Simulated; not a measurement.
# Equilibrium volume of GaIr by functional

Space group Pm-3m (No. 221). a = 3.004 Å, b = 3.004 Å, c = 3.004 Å, α = 90.00°, β = 90.00°, γ = 90.00°
```tsv
atom	site	symmetry	x	y	z
Ga	1a	m-3m	0.0000	0.0000	0.0000
Ir	1b	m-3m	0.5000	0.5000	0.5000
```

The runs use the primitive cell with vectors (3.004, 0.000, 0.000), (0.000, 3.004, 0.000), (0.000, 0.000, 3.004) Å, to which the k mesh refers.

Symmetry: Pm-3m, No. 221, cubic system. The conventional cell has a = 3.004 Å, b = 3.004 Å, c = 3.004 Å, α = 90.00°, β = 90.00°, γ = 90.00°. Around Ga (site symmetry m-3m) lie 8 Ir at 2.60 Å. Ir (site symmetry m-3m) has 8 Ga at 2.60 Å as nearest neighbours.

The geometry is COD entry 1523837, unchecked; take it as a test cell.

No spin–orbit coupling, which matters for the heavy atoms here.

All-electron LAPW, scalar-relativistic.

The runs use a Γ-centred 12×12×12 k mesh, Fermi–Dirac smearing of 0.05 eV, basis error target 0.25 meV/atom, no spin polarisation.

With PBE, a Birch–Murnaghan fit over five volumes gives V0 = 14.29 Å³/atom, B0 = 216.6 GPa and B0′ = 4.91. At the listed cell (13.55 Å³/atom) the functionals give these pressures:

```tsv
functional	P (GPa)
PBE	12.95
LDA	-1.39
PBEsol	4.04
r²SCAN	5.62
```

(1) Taking the stiffness at this cell, B = B0 + B0′P = 280.2 GPa, to hold for all functionals, estimate each one's zero-pressure volume for this shape.

(2) A second r²SCAN run at V/V(cell) = 1.04 gives -4.08 GPa. Use both r²SCAN points to improve its estimate.

Answers

(1) Murnaghan's form from the cell, V0 = V (1 − B0′P/B)^(−1/B0′), gives LDA 13.49, PBEsol 13.76, r²SCAN 13.84 Å³/atom, against 14.29 for PBE; in length, LDA -1.9 %, PBEsol -1.2 %, r²SCAN -1.0 % from PBE. Each functional's own stiffness differs, by 20 to 30 % at times, and the shifts of volume are uncertain by as much.

(2) The mean modulus over that step is −ΔP/Δln V = 247 GPa. A Murnaghan curve with the same B0′ through both points has B0 = 244 GPa and V0 = 13.85 Å³/atom, which confirms the first estimate of 13.84.

Cost: 9 timed runs behind this (inputs of 2 atoms) took 14 to 37 s of wall time each (median 24 s), on one thread of AMD EPYC 9R45 (Zen 5), where recorded. Launch command: `dft run input.yaml --threads 1 --pin off --max-ram 2048MiB --backend cpu --events-out ev --progress --plain --runs-dir out`. Some hosts were shared with other jobs. The program was a development build.
